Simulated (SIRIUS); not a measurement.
# CeN in SIRIUS: convergence with density cutoff

Input of the first run (density cutoff 6645.2 eV); the others differ in this setting and in those tied to it:

sirius.json

```json
{
  "control": {
    "processing_unit": "cpu",
    "verbosity": 2,
    "num_bands_to_print": 16,
    "print_forces": true,
    "print_stress": true
  },
  "parameters": {
    "electronic_structure_method": "pseudopotential",
    "xc_functionals": ["XC_GGA_X_PBE", "XC_GGA_C_PBE"],
    "gk_cutoff": 7.8,
    "pw_cutoff": 22.1,
    "ngridk": [6, 6, 6],
    "shiftk": [0, 0, 0],
    "smearing": "fermi_dirac",
    "smearing_width": 0.0018374661,
    "num_bands": 16,
    "num_mag_dims": 1,
    "num_dft_iter": 100,
    "energy_tol": 1e-08,
    "density_tol": 1e-06
  },
  "iterative_solver": {
    "type": "davidson",
    "min_tolerance": 1e-10
  },
  "mixer": {
    "type": "anderson",
    "beta": 0.5,
    "max_history": 8
  },
  "settings": {
    "tol_ne": 1e-10,
    "smooth_initial_mag": true
  },
  "unit_cell": {
    "lattice_vectors": [
      [0.0, 0.707106781187, 0.707106781187],
      [0.707106781187, 0.0, 0.707106781187],
      [0.707106781187, 0.707106781187, 0.0]
    ],
    "lattice_vectors_scale": 6.6958894063,
    "atom_coordinate_units": "lattice",
    "atom_types": ["Ce", "N"],
    "atom_files": {
      "N": "N.json",
      "Ce": "Ce.json"
    },
    "atoms": {
      "Ce": [
        [0.0, 0.0, 0.0, 0.0, 0.0, 1.0]
      ],
      "N": [
        [0.5, 0.5, 0.5, 0.0, 0.0, 0.0]
      ]
    }
  }
}
```

Potentials or basis: SSSP 1.3.0 PBE efficiency.

Run with:

```sh
$ upf_to_json N.pbe-n-radius_5.UPF
$ upf_to_json Ce.paw.z_12.atompaw.wentzcovitch.v1.2.upf
$ OMP_NUM_THREADS=1 sirius.scf --input=sirius.json --output=out.json --task=0
```

Hardware: 1 thread of Arm Neoverse V1, on a shared host.

```tsv
density cutoff	energy less the tightest run, at zero smearing (meV/atom)	SCF cycles	CPU time (s)	peak memory (GiB)
4262.5 eV	timed out after 450 s	-	-	-
5388 eV	timed out after 450 s	-	-	-
6645.2 eV	0.01	42	320	0.7
8777.8 eV	0.00	46	340	0.92
11206.9 eV	0.00	41	350	1.2
14996.7 eV	0.00	43	390	1.6
```

Against the tightest run, the energy stays within 1 meV/atom from 6645.2 eV on. The tightest run that finished is the yardstick and may itself not be fully converged.

Caveat, for the tightest run too: the k mesh is coarse (spacing up to 0.36 Å⁻¹), so the values aren't converged; the magnetic or orbital state may not be the lowest; the starting moments collapsed, and a magnetic state may lie lower. The state reached can hang on the start; a lower one may exist.
